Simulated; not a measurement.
## Field gradients at the nuclei in AlPO4

The cell is a COD entry, ions relaxed with PBE at fixed cell.

Space group P3_121 (No. 152); a = 4.9410, c = 10.9500 Å, γ = 120.00°.

```
site  Wyckoff  site symmetry       x       y       z
  Al       3a            .2.  0.4624  0.0000  0.3333
   P       3b            .2.  0.4623  0.0000  0.8333
  O7       6c              1  0.2646  0.4110  0.1196
 O13       6c              1  0.2991  0.4130  0.6055
```

One atom of each set is listed.

Method: Kohn–Sham DFT, PBE, plane waves and PAW, scalar-relativistic, 420 eV cutoff, Γ-centred 5×5×2 k-points, Fermi–Dirac smearing 0.02 eV.

C_Q = eQV_zz/h, which is 24.18 MHz for Q = 1 b and V_zz = 10²¹ V/m²; η = (V_xx − V_yy)/V_zz.

²⁷Al: I = 5/2, Q = 146.6 mb; O-17: I = 5/2, Q = -25.58 mb. Q values from Pyykkö, Mol. Phys. 116, 1328 (2018).

```tsv
site	atoms	first shell	V_zz (10²¹ V/m²)	η	C_Q (MHz)
Al	3	4 O at 1.75–1.76 Å	1.01	0.37	3.58
P	3	4 O at 1.54 Å	0.44	0.89	–
O7	6	1 P at 1.54 Å, 1 Al at 1.76 Å, angle 139°	10.57	0.16	-6.54
O13	6	1 P at 1.54 Å, 1 Al at 1.75 Å, angle 140°	10.63	0.22	-6.58
```

At O7 and O13 V_zz points along the shorter of its two bonds, to P (within 9°) in each case.

P has no stable isotope with a ground-state quadrupole moment in the table, so no C_Q is given.

The database positions were far from equilibrium, so the relaxed structure may not be the compound's real one.

Run time: a run of the calculation behind this (18 atoms in its input) took 2.8 min on one thread of Intel Xeon Platinum 8488C (Sapphire Rapids). Command: `dft run input.yaml --threads 1 --pin off --max-ram 2560MiB --backend cpu --events-out ev --progress --plain --runs-dir out`. The host was shared with other jobs. The program was a development build.
